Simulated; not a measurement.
# NbRu (P4/mmm): further runs, part 2 of 2

**3. Relaxation of cell and atoms, LDA, target pressure 2 GPa, at which the enthalpy is minimised**

The input, input.yaml:

```yaml
crystal:
  lattice:
    - [3.0, 0.0, 0.0]
    - [0.0, 3.0, 0.0]
    - [0.0, 0.0, 3.38]
  atoms:
    - { symbol: Ru, position: [0.5, 0.5, 0.5] }
    - { symbol: Nb, position: [0.0, 0.0, 0.0] }
hamiltonian:
  xc: lda
  pseudopotentials: { kind: paw }
kpoints:
  mp_grid: { grid: [9, 9, 8] }
scf:
  occupations: { method: fermi_dirac, width: 0.05 }
output:
  forces: true
  stress: true
  eigenvalues: true
relax:
  f_tol: 0.01
  max_steps: 40
  cell: { stress_tol: 0.05, p_target: 2.0 }
```

Potentials or basis: built-in PAW.

Started as:

```bash
> dft run input.yaml --threads 2 --pin off --max-ram 5632MiB --backend cpu --events-out ev --progress --plain --runs-dir out
```

What it wrote:

```text
Warning: RAYON_NUM_THREADS=2 ignored (pool sized by the plan → 2); use --threads N
Engine: dft, aarch64-unknown-linux-gnu
Pseudopotentials: kind: paw
Pseudopotential: Ru, paw, valence charge 16, recommended cutoff 420 eV (normal), Ru.paw
Pseudopotential: Nb, paw, valence charge 13, recommended cutoff 420 eV (normal), Nb.paw
Functional definition: SPW92
  exchange = slater_x
  correlation = pw_c
Crystal: 2 atoms, lattice volume = 30.420 Å³
Basis set: ecut = 420 eV, 595 PW (Γ)
Bands: 19, of which v1, the nominal top of the filled ones, is band 15 counted from 1 (14 counted from 0)
Symmetry: 16 space group operations
Space group: P4/mmm (ITA 123), of the structure as read, at distance tolerance 3.1e-5 Å
k-points: 75 of 648
Non-local potential: Ru, projectors of the file, l = 0: 3, l = 1: 2, l = 2: 2, l = 3: 1
Non-local potential: Nb, projectors of the file, l = 0: 3, l = 1: 2, l = 2: 2, l = 3: 1
PAW form: soft (Blöchl's): semilocal exchange-correlation on the pseudo side does not see the compensation charge
PAW frozen core: Ru, regenerated for the run's functional, and the local potential with it (the file was generated under x = pbe(κ = 0.804, μ = 0.2195149727645171), c = pbe(β = 0.06672455060314922))
PAW frozen core: Nb, regenerated for the run's functional, and the local potential with it (the file was generated under x = pbe(κ = 0.804, μ = 0.2195149727645171), c = pbe(β = 0.06672455060314922))
PAW one-centre angular grid: Ru, 590 points (default); XC on 64 Gauss nodes
PAW one-centre angular grid: Nb, 590 points (default); XC on 64 Gauss nodes
[... 95 lines left out ...]
  E_local      = -2001.379530  (includes V_loc(G=0)·N_el)
  E_nonlocal   = 472.500926
  E_hartree    = 645.359821
  E_xc         = -365.684789
  E_vxc        = -453.762108  (∫ρ·V_xc dr)
  E_paw        = -6306.810009  (= ΣΔE_a)
  E_vpaw       = -336.506156  (= ΣTr[D̂ρ^β])
  E_aug_tail   = -0.000222  (compensation charges beyond the density's cutoff)
  E_ewald      = -3560.405458
  E_core_change = 0.997379  (= ΣΔE_core)
  E_smearing   = -0.023614  (= −TS)
  E_closure    = 0.000000  (closes the sum)
  Σ components = -10201.218865   (vs F -10201.218865, Δ=0.00e0)
--- Forces (eV/Å), atoms counted from 1 ---
  atom   1  Ru     0.00000000     0.00000000     0.00000000
  atom   2  Nb    -0.00000000    -0.00000000     0.00000000
  max |Σ_I F_I| component: 3.12e-29 eV/Å
--- Stress (GPa, compression-positive) ---
        2.015956       0.000000       0.000000
        0.000000       2.015956       0.000000
        0.000000       0.000000       1.960908
  P = ⅓ Tr σ = 1.9976 GPa (19.976 kbar)
--- Band table (eV; the first three rows and the last of 75) ---
  k-point 0: bands = ["-51.1057", "-33.4927", "-21.2014", "-21.1008", "-21.1008", "-9.5108", "-9.3289", "-9.3289", "14.0787", "15.6185", "15.8544", "19.2287", "19.2287", "20.1396", "21.9917", "23.3073", "25.5091", "25.7059", "25.7059"]
  k-point 1: bands = ["-51.1050", "-33.4918", "-21.2060", "-21.0991", "-21.0991", "-9.5550", "-9.3308", "-9.3308", "14.3872", "15.8520", "16.0049", "19.2839", "19.2839", "20.2289", "21.6314", "23.2819", "25.0141", "25.0141", "25.3253"]
  k-point 2: bands = ["-51.1035", "-33.4894", "-21.2172", "-21.0951", "-21.0951", "-9.6604", "-9.3356", "-9.3356", "15.2372", "16.4435", "16.4581", "19.4580", "19.4580", "20.4690", "20.7297", "23.0930", "23.7310", "23.7310", "24.8655"]
  k-point 74: bands = ["-51.0731", "-33.3603", "-21.2569", "-21.2556", "-21.2182", "-9.8754", "-9.8714", "-9.6694", "17.9173", "18.0427", "18.4250", "18.7846", "18.9401", "19.0317", "21.3527", "22.1794", "24.8614", "25.7752", "29.7306"]
--- Relaxed structure (5 steps of the walk, 4 accepted, 1 SCFs on fresh bases) ---
  F+E_penalty+E_count = -10201.21886524 eV   max|allowed force component| = 1.597e-29 eV/Å   (the final SCF, on the basis selected at the relaxed cell)
  cell:  # Å, volume = 30.1551 Å³
    - [3.007666490922438, -2.3135844151955348e-35, 0.0]
    - [-2.3135844151955348e-35, 3.007666490922438, 0.0]
    - [0.0, 0.0, 3.3335100145203427]
  atoms:
    - { symbol: Ru, position: [0.5, 0.5, 0.5] }
    - { symbol: Nb, position: [1.1284745767893962e-36, 1.0030885127016855e-36, 0.0] }
```

Run time: 7.5 s. Hardware: 2 threads of Arm Neoverse V2, shared host; peak memory 0.34 GiB.

Results:

```yaml
Free_energy: -10201.2189 eV
Relaxed_volume: 15.08 Å³/atom
Relaxed_cell: a = 3.008 Å, b = 3.008 Å, c = 3.334 Å, α = 90.00°, β = 90.00°, γ = 90.00°
Space_group_after_relaxing_to_0.05_Å: P4/mmm (No. 123)
Energy_change_on_relaxing_the_enthalpy_is_what_falls: -0.4 meV/atom
Ionic_steps: 5
Pressure_after_relaxing: 2.0 GPa
Band_gap_on_the_k_mesh: none (metal or under the smearing width)
```

The path:
| step | energy change (eV) | largest force (eV/Å) | volume (Å³) |
| --- | --- | --- | --- |
| 1 | 0.0000 | 0.0000 | 30.42 |
| 2 | -0.0008 | 0.0000 | 30.18 |
| 3 | -0.0008 | 0.0000 | 30.17 |
| 4 | -0.0008 | 0.0000 | 30.16 |
| 5 | -0.0007 | 0.0000 | 30.16 |

Final structure:
```
Ru Nb
1.0
     3.00767    0.00000    0.00000
     0.00000    3.00767    0.00000
     0.00000    0.00000    3.33351
Ru Nb
1 1
Direct
  0.50000 0.50000 0.50000
  0.00000 0.00000 0.00000
```

Levels at points of the mesh, in eV from the Fermi level:
| k point | band 11 | band 12 | band 13 | band 14 | band 15 | band 16 | band 17 | band 18 |
| --- | --- | --- | --- | --- | --- | --- | --- | --- |
| (0.00, 0.00, 0.00) | -5.83 | -2.45 | -2.45 | -1.54 | 0.31 | 1.63 | 3.83 | 4.02 |
| (0.00, 0.00, -0.50) | -4.06 | -2.70 | -1.77 | -1.77 | -0.78 | 0.28 | 0.47 | 0.47 |

Caveat: the plane-wave basis is chosen anew once the cell has moved, so the energies of steps on either side of that aren't comparable; the PAW data sets come from PBE, with cores solved anew for the run's functional, which leaves a small shift of forces and pressure. Zero-point motion and thermal expansion aren't in these numbers.

**4. Relaxation of cell and atoms, LDA, target pressure 5 GPa, at which the enthalpy is minimised**

input.yaml, as its differences from that of step 3:

```diff
@@ -19,2 +19,6 @@
   eigenvalues: true
+  write_density: true
+  write_potential: true
+  elf: true
+  volumetric_format: npy
 relax:
@@ -22,2 +26,2 @@
   max_steps: 40
-  cell: { stress_tol: 0.05, p_target: 2.0 }
+  cell: { stress_tol: 0.05, p_target: 5.0 }
```

Started as:

```bash
> dft run input.yaml --threads 2 --pin off --max-ram 5632MiB --backend cpu --events-out ev --progress --plain --runs-dir out
```

Wall time 7.9 s (2 threads of Arm Neoverse V2, shared host); peak memory 0.34 GiB.

It converged, with:

```yaml
Free_energy: -10201.2119 eV
Relaxed_volume: 14.92 Å³/atom
Relaxed_cell: a = 2.997 Å, b = 2.997 Å, c = 3.321 Å, α = 90.00°, β = 90.00°, γ = 90.00°
Space_group_after_relaxing_to_0.05_Å: P4/mmm (No. 123)
Energy_change_on_relaxing_the_enthalpy_is_what_falls: +3.1 meV/atom
Ionic_steps: 5
Pressure_after_relaxing: 5.0 GPa
Band_gap_on_the_k_mesh: none (metal or under the smearing width)
```

The path:
```tsv
step	energy change (eV)	largest force (eV/Å)	volume (Å³)
1	0.0000	0.0000	30.42
2	0.0047	0.0000	29.89
3	0.0062	0.0000	29.84
4	0.0062	0.0000	29.84
5	0.0062	0.0000	29.84
```

Final structure:
```
Ru Nb
1.0
     2.99722    0.00000    0.00000
     0.00000    2.99722    0.00000
     0.00000    0.00000    3.32116
Ru Nb
1 1
Direct
  0.50000 0.50000 0.50000
  0.00000 0.00000 0.00000
```

Levels at points of the mesh, in eV from the Fermi level:
```tsv
k point	band 12	band 13	band 14	band 15	band 16	band 17
(0.00, 0.00, 0.00)	-2.49	-2.49	-1.57	0.31	1.65	3.88
(0.00, 0.00, -0.50)	-2.75	-1.80	-1.80	-0.79	0.30	0.47
```

Caveat: the plane-wave basis is chosen anew once the cell has moved, so the energies of steps on either side of that aren't comparable; the PAW data sets come from PBE, with cores solved anew for the run's functional, which leaves a small shift of forces and pressure. Zero-point motion and thermal expansion aren't in these numbers.

**5. Relaxation of cell and atoms, LDA, target pressure 10 GPa, at which the enthalpy is minimised**

input.yaml, as its differences from that of step 4:

```diff
@@ -26,2 +26,2 @@
   max_steps: 40
-  cell: { stress_tol: 0.05, p_target: 5.0 }
+  cell: { stress_tol: 0.05, p_target: 10.0 }
```

Started as:

```bash
> dft run input.yaml --threads 2 --pin off --max-ram 5632MiB --backend cpu --events-out ev --progress --plain --runs-dir out
```

Wall time 7.7 s (2 threads of Arm Neoverse V2, shared host); peak memory 0.34 GiB.

The run converged. Its results:

| Quantity | Value |
| --- | --- |
| Free energy | -10201.1888 eV |
| Relaxed volume | 14.67 Å³/atom |
| Relaxed cell | a = 2.980 Å, b = 2.980 Å, c = 3.303 Å, α = 90.00°, β = 90.00°, γ = 90.00° |
| Space group after relaxing (to 0.05 Å) | P4/mmm (No. 123) |
| Energy change on relaxing (the enthalpy is what falls) | +14.7 meV/atom |
| Ionic steps | 5 |
| Pressure after relaxing | 10.0 GPa |
| Band gap on the k mesh | none (metal or under the smearing width) |

The path:
| step | energy change (eV) | largest force (eV/Å) | volume (Å³) |
| --- | --- | --- | --- |
| 1 | 0.0000 | 0.0000 | 30.42 |
| 2 | 0.0225 | 0.0000 | 29.46 |
| 3 | 0.0297 | 0.0000 | 29.33 |
| 4 | 0.0292 | 0.0000 | 29.34 |
| 5 | 0.0294 | 0.0000 | 29.34 |

Final structure:
```
CELL_PARAMETERS angstrom
2.98032 0.00000 0.00000
0.00000 2.98032 0.00000
0.00000 0.00000 3.30311
ATOMIC_POSITIONS crystal
Ru 0.50000 0.50000 0.50000
Nb 0.00000 0.00000 0.00000
```

Levels at points of the mesh, in eV from the Fermi level:
```tsv
k point	band 11	band 12	band 13	band 14	band 15	band 16	band 17	band 18
(0.00, 0.00, 0.00)	-6.05	-2.55	-2.55	-1.60	0.31	1.68	3.97	4.18
(0.00, 0.00, -0.50)	-4.24	-2.83	-1.83	-1.83	-0.81	0.33	0.47	0.47
```

Caveat: the plane-wave basis is chosen anew once the cell has moved, so the energies of steps on either side of that aren't comparable; the PAW data sets come from PBE, with cores solved anew for the run's functional, which leaves a small shift of forces and pressure. Zero-point motion and thermal expansion aren't in these numbers.

**6. Relaxation of cell and atoms, LDA, target pressure 20 GPa, at which the enthalpy is minimised**

input.yaml, as its differences from that of step 5:

```diff
@@ -19,6 +19,2 @@
   eigenvalues: true
-  write_density: true
-  write_potential: true
-  elf: true
-  volumetric_format: npy
 relax:
@@ -26,2 +22,2 @@
   max_steps: 40
-  cell: { stress_tol: 0.05, p_target: 10.0 }
+  cell: { stress_tol: 0.05, p_target: 20.0 }
```

Potentials or basis: built-in PAW.

Started as:

```bash
> dft run input.yaml --threads 2 --pin off --max-ram 5632MiB --backend cpu --events-out ev --progress --plain --runs-dir out
```

Wall time 7.5 s (2 threads of Arm Neoverse V2, shared host); peak memory 0.34 GiB.

It converged, with:

| Item | Value |
| --- | --- |
| Free energy | -10201.1066 eV |
| Relaxed volume | 14.23 Å³/atom |
| Relaxed cell | a = 2.947 Å, b = 2.947 Å, c = 3.277 Å, α = 90.00°, β = 90.00°, γ = 90.00° |
| Space group after relaxing (to 0.05 Å) | P4/mmm (No. 123) |
| Energy change on relaxing (the enthalpy is what falls) | +55.8 meV/atom |
| Ionic steps | 5 |
| Pressure after relaxing | 20.0 GPa |
| Band gap on the k mesh | none (metal or under the smearing width) |

Step by step:
| step | energy change (eV) | largest force (eV/Å) | volume (Å³) |
| --- | --- | --- | --- |
| 1 | 0.0000 | 0.0000 | 30.42 |
| 2 | 0.0803 | 0.0000 | 28.73 |
| 3 | 0.1152 | 0.0000 | 28.42 |
| 4 | 0.1113 | 0.0000 | 28.45 |
| 5 | 0.1115 | 0.0000 | 28.45 |

Final structure:
```xyz
2
Lattice="2.9467 0.0000 0.0000 0.0000 2.9467 0.0000 0.0000 0.0000 3.2771" Properties=species:S:1:pos:R:3 pbc="T T T"
Ru    1.4733    1.4733    1.6385
Nb    0.0000    0.0000    0.0000
```

Levels at points of the mesh, in eV from the Fermi level:
```csv
k point,band 12,band 13,band 14,band 15,band 16,band 17
"(0.00, 0.00, 0.00)",-2.65,-2.65,-1.63,0.29,1.76,4.15
"(0.00, 0.00, -0.50)",-2.99,-1.87,-1.87,-0.82,0.37,0.50
```

Caveat: the plane-wave basis is chosen anew once the cell has moved, so the energies of steps on either side of that aren't comparable; the PAW data sets come from PBE, with cores solved anew for the run's functional, which leaves a small shift of forces and pressure.

**7. Summary**

| cell | target pressure (GPa) | gap on the mesh (eV) | pressure (GPa) |
| --- | --- | --- | --- |
| relaxed | - | none | 0.0 |
| relaxed to 2 GPa | 2 | none | 2.0 |
| relaxed to 5 GPa | 5 | none | 5.0 |
| relaxed to 10 GPa | 10 | none | 10.0 |
| relaxed to 20 GPa | 20 | none | 20.0 |

Alike in all rows: task relaxation of cell and atoms; level LDA; potentials or basis built-in PAW; no spin polarisation; k mesh 9 × 9 × 8; cutoff (eV) 420; smearing fermi-dirac 0.05 eV.

Caveats: the plane-wave basis is chosen anew once the cell has moved, so the energies of steps on either side of that aren't comparable; the PAW data sets come from PBE, with cores solved anew for the run's functional, which leaves a small shift of forces and pressure.

Total energies depend on the potentials used, so only differences within one code and one set of settings carry meaning.
